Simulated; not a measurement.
Crystal: SbAs.

```
Sb As
1.0
     2.03271    1.17359    3.71659
    -2.03271    1.17359    3.71659
     0.00000   -2.34718    3.71659
Sb As
1 1
Direct
  0.77090 0.77090 0.77090
  0.22910 0.22910 0.22910
```

The cell is a database's computed one.

Base run:

| Quantity | Value |
| --- | --- |
| Program | unnamed code |
| Functional | BLYP |
| Potentials or basis | built-in PAW |
| Cutoff | 420 eV (not typed: the program's choice for these potentials) |
| k mesh | 8 × 8 × 8 |
| Occupations | fermi-dirac, width 0.05 eV |
| Spin | no spin polarisation |

Its results: band gap on the k mesh none (metal or under the smearing width); pressure 5.5 GPa; largest force 0.158 eV/Å.

Q: After a change of settings the same cell gave: band gap on the k mesh none (metal or under the smearing width); pressure -0.2 GPa; largest force 0.063 eV/Å. Which change was it?
A. functional from BLYP to RPBE
B. functional from BLYP to revPBE
C. functional from BLYP to r2SCAN; cutoff from 420 eV (not typed: the program's choice for these potentials) to 500 eV (not typed: the program's choice for these potentials)

A: C.

Caveats: spin-orbit coupling is left out, which moves the levels of the heavy elements; the PAW data sets come from PBE, with cores solved anew for the run's functional, which leaves a small shift of forces and pressure.

Runs at the PBE level aren't shown here.

Run times: 5 timed runs behind this (inputs of 2 atoms) needed 7 to 35 s of wall time each (median 13 s), on 2 threads of Intel Xeon at 2.5 GHz (Skylake/Cascade Lake). Among them: revPBE band structure, 12 s; RPBE band structure, 13 s; BLYP band structure, 13 s; r2SCAN band structure, 35 s. The times give a sense of scale, and aren't a controlled comparison. The hosts were shared with other jobs. The program was a development build.
